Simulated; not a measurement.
# PIr2: the effect of exx share

PIr2:

```
Ir P
1.0
     0.00000    2.76750    2.76750
     2.76750    0.00000    2.76750
     2.76750    2.76750    0.00000
Ir P
2 1
Direct
  0.75000 0.75000 0.75000
  0.25000 0.25000 0.25000
  0.00000 0.00000 0.00000
```

Alike in all runs:

| Property | Result |
| --- | --- |
| Program | unnamed code |
| Task | single point |
| Functional | r2SCAN0 form with a typed share of exact exchange |
| Potentials or basis | built-in PAW |
| Cutoff | 500 eV (not typed: the program's choice for these potentials) |
| k mesh | 5 × 5 × 5 |
| Occupations | fermi-dirac, width 0.05 eV |
| Spin | no spin polarisation |
| Share of exact exchange | 0.15 |

```csv
exx share,pressure (GPa)
0,2.5
0.1,-0.6
0.15,?
```

What does the run with exx share 0.15 give?

Pressure -2.2 GPa.

Caveats: all runs use coarse meshes; the PAW data sets come from PBE, with cores solved anew for the run's functional, which leaves a small shift of forces and pressure; the thresholds are loose for stress (some runs).

Time and hardware: 3 timed runs behind this (inputs of 3 atoms) needed 1.1 to 18 s of wall time each, on 2 threads of Intel Xeon Platinum 8375C (Ice Lake). The hosts were shared, so the times are rough. The program was a development build.
